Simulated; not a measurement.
## ZrS₂: symmetry broken, then relaxed

Computed with DFT PBE+D3(BJ), scalar-relativistic, plane waves, PAW. Cutoff 420 eV, Γ-centred 8×8×8 k-points, Gaussian smearing of 0.05 eV. No spin polarisation. Energies are free energies at this smearing, counted from the undisturbed cell; pressure is positive in compression.

Zero of the scan (relaxed at this level):

```xyz
6
Lattice="-3.6350 0.0000 0.0000 0.0000 6.2960 0.0000 1.8175 -3.1480 -5.7227" Properties=species:S:1:pos:R:3 pbc="T T T"
Zr   -1.8175    3.1480    0.0000
Zr    0.0000    0.0000    0.0000
S    -1.8175   -1.0493   -4.2620
S     0.0000    2.0987   -4.2620
S     0.0000    4.1974   -1.4607
S    -1.8175    1.0493   -1.4607
```

The atoms are displaced (Å, in the unstrained cell):

| atom | ux | uy | uz |
| --- | --- | --- | --- |
| Zr1 | 0.380 | 0.096 | 0.131 |
| Zr2 | 0.249 | -0.298 | -0.031 |
| S3 | -0.153 | -0.048 | -0.396 |
| S4 | 0.029 | 0.031 | -0.389 |
| S5 | -0.140 | 0.383 | 0.489 |
| S6 | -0.365 | -0.164 | 0.196 |

The cell is strained by (0.0009, -0.0131, 0.0216, 0.0043, -0.0174, -0.0119) (xx, yy, zz, yz, xz, xy; engineering shear). Cell and atoms are then relaxed.

Does the relaxation return to the undisturbed structure?

Yes (up to a choice of domain or origin): same space group and volume, and an energy 0.0 meV/atom from it. The disturbance itself cost 2410.9 meV/atom. The final space group reads P-3m1 (tolerance 0.05 Å) and the volume changes by 0.07 %.

Final structure:

```yaml
crystal:
  lattice:
    - [-3.63627, 0.00004, 0.00004]
    - [-0.00011, 6.29584, -0.00329]
    - [1.81827, -3.14484, -5.72355]
  atoms:
    - { symbol: Zr, position: [0.49998, 0.50002, 0.00002] }
    - { symbol: Zr, position: [0.00000, 0.00001, 0.99998] }
    - { symbol: S, position: [0.87250, 0.20609, 0.74498] }
    - { symbol: S, position: [0.37248, 0.70606, 0.74498] }
    - { symbol: S, position: [0.12753, 0.79391, 0.25502] }
    - { symbol: S, position: [0.62752, 0.29390, 0.25502] }
```

The relaxation, step by step (energy from the first step; small jumps at an unchanged geometry come where the plane waves are selected anew for the new cell):

| step | ΔE (meV/atom) | largest force component (eV/Å) | pressure (GPa) |
| --- | --- | --- | --- |
| 1 | 0.0 | 24.329 | 55.63 |
| 2 | -1719.5 | 7.055 | 22.39 |
| 3 | -2221.4 | 2.752 | 8.28 |
| 4 | -2352.9 | 0.867 | 0.91 |
| 5 | -2394.2 | 0.522 | -1.17 |
| 6 | -2408.7 | 0.089 | -0.21 |
| 7 | -2410.5 | 0.054 | -0.05 |
| 8 | -2410.9 | 0.003 | 0.00 |
| 9 | -2410.9 | 0.003 | -0.03 |

Frames along the relaxation (Å, eV/Å):

```xyz
6
Lattice="-3.638 0.022 0.032 -0.037 6.214 0.014 1.888 -3.130 -5.869" Properties=species:S:1:pos:R:3:forces:R:3 pbc="T T T" step=1
Zr   -1.459    3.211    0.153  -10.021   -1.017   -4.280
Zr    0.251   -0.296   -0.034   -2.064   24.329   14.884
S    -1.925   -1.082   -4.744    6.701   -4.884    6.631
S     0.057    2.091   -4.747    4.210   -0.802    8.799
S    -0.159    4.520   -0.981   -2.904  -22.358  -21.187
S    -2.179    0.884   -1.271    4.079    4.732   -4.847
6
Lattice="-3.691 0.022 0.027 -0.038 6.336 0.012 1.906 -3.190 -5.948" Properties=species:S:1:pos:R:3:forces:R:3 pbc="T T T" step=2
Zr   -1.579    3.249    0.111   -4.483   -1.786   -1.366
Zr    0.215   -0.165    0.036   -2.246    5.650    2.675
S    -1.899   -1.137   -4.736    2.198   -0.507    3.414
S     0.087    2.123   -4.715    1.183   -0.727    4.888
S    -0.165    4.483   -1.147    0.859   -5.236   -7.055
S    -2.168    0.961   -1.347    2.489    2.606   -2.556
6
Lattice="-3.642 0.071 0.043 -0.121 6.228 0.108 1.947 -3.250 -6.173" Properties=species:S:1:pos:R:3:forces:R:3 pbc="T T T" step=3
Zr   -1.641    3.175    0.133   -2.165   -1.054   -0.632
Zr    0.134   -0.086   -0.003   -1.149    2.293    0.940
S    -1.814   -1.171   -4.687    0.973   -0.067    1.300
S     0.001    1.961   -4.688    0.526   -0.389    1.821
S    -0.107    4.315   -1.264    0.376   -2.153   -2.752
S    -2.086    1.053   -1.461    1.439    1.370   -0.677
6
Lattice="-3.589 0.035 0.032 -0.058 6.207 0.164 1.869 -3.274 -6.312" Properties=species:S:1:pos:R:3:forces:R:3 pbc="T T T" step=4
Zr   -1.656    3.112    0.107   -0.867   -0.273    0.203
Zr    0.089   -0.035   -0.041   -0.522    0.583    0.824
S    -1.804   -1.217   -4.672    0.382   -0.101   -0.408
S    -0.017    1.867   -4.673    0.176   -0.016   -0.036
S    -0.046    4.245   -1.355    0.072   -0.745   -0.641
S    -1.946    1.083   -1.500    0.759    0.553    0.057
6
Lattice="-3.672 0.003 0.000 -0.005 6.333 0.141 1.836 -3.300 -5.999" Properties=species:S:1:pos:R:3:forces:R:3 pbc="T T T" step=5
Zr   -1.752    3.160    0.076   -0.416   -0.065    0.264
Zr    0.058   -0.029   -0.043   -0.339    0.229    0.522
S    -1.873   -1.200   -4.476    0.204   -0.132   -0.240
S    -0.041    1.957   -4.422    0.141   -0.032   -0.140
S    -0.020    4.272   -1.348    0.096   -0.219   -0.285
S    -1.890    1.081   -1.434    0.314    0.218   -0.121
6
Lattice="-3.639 -0.002 -0.003 0.003 6.317 -0.059 1.813 -3.102 -5.819" Properties=species:S:1:pos:R:3:forces:R:3 pbc="T T T" step=6
Zr   -1.817    3.156   -0.028   -0.006    0.012   -0.007
Zr    0.001   -0.003   -0.003   -0.004    0.013    0.004
S    -1.826   -0.988   -4.389   -0.005    0.001    0.089
S    -0.006    2.173   -4.416    0.001    0.013    0.077
S     0.000    4.201   -1.493    0.014   -0.014   -0.082
S    -1.818    1.045   -1.465    0.000   -0.025   -0.081
6
Lattice="-3.642 0.000 0.000 0.000 6.306 -0.011 1.821 -3.142 -5.755" Properties=species:S:1:pos:R:3:forces:R:3 pbc="T T T" step=7
Zr   -1.821    3.153   -0.005    0.000    0.000    0.000
Zr    0.000    0.000    0.000    0.000    0.000    0.000
S    -1.821   -1.038   -4.304    0.000    0.001    0.054
S     0.000    2.115   -4.310    0.000   -0.001    0.053
S     0.000    4.201   -1.462    0.000    0.000   -0.054
S    -1.821    1.048   -1.457   -0.001    0.000   -0.053
6
Lattice="-3.636 0.000 0.000 0.000 6.296 -0.003 1.818 -3.145 -5.724" Properties=species:S:1:pos:R:3:forces:R:3 pbc="T T T" step=8
Zr   -1.818    3.148   -0.002   -0.001    0.000    0.000
Zr    0.000    0.000    0.000    0.000   -0.001    0.000
S    -1.818   -1.045   -4.265    0.000    0.000    0.003
S     0.000    2.102   -4.266    0.000    0.001    0.003
S     0.000    4.196   -1.462    0.000    0.000   -0.003
S    -1.818    1.048   -1.461    0.000    0.000   -0.003
6
Lattice="-3.636 0.000 0.000 0.000 6.296 -0.003 1.818 -3.145 -5.724" Properties=species:S:1:pos:R:3:forces:R:3 pbc="T T T" step=9
Zr   -1.818    3.148   -0.002   -0.001    0.000    0.000
Zr    0.000    0.000    0.000    0.000   -0.001    0.000
S    -1.818   -1.045   -4.265    0.000    0.000    0.003
S     0.000    2.102   -4.266    0.000    0.000    0.003
S     0.000    4.196   -1.462    0.000    0.000   -0.003
S    -1.818    1.048   -1.461    0.000    0.000   -0.003
```

Cost: 3 runs of about 16 core-minutes in all, on Arm Neoverse V2 (shared hosts).